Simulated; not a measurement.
## Run times of several calculations on ZrO2

Cell: 12 atoms, space group P2_1/c, a = 5.148 Å, b = 5.210 Å, c = 5.316 Å, α = 90.00°, β = 99.21°, γ = 90.00°.

All runs are DFT with the program on 1 thread of Intel Xeon 6975P-C (Granite Rapids) (x86_64; 16 cores open to the job, memory cap 3.0 GiB, no GPU), a shared host.

Task: Rank the runs by wall time, shortest first.
A. single point at relaxed positions, r2SCAN, gradients read without the response of the cores, 500 eV, 5×5×5 k-points, smearing 0.02 eV
B. single point, PBE, gradients read without the response of the cores, 420 eV, 5×5×5 k-points, smearing 0.02 eV
C. relaxation of the ions, PBE, gradients read without the response of the cores, 420 eV, 5×5×5 k-points, smearing 0.02 eV

Result: B (11 s, 0.59 GiB), A (23 s, 0.88 GiB), C (53 s, 0.63 GiB).
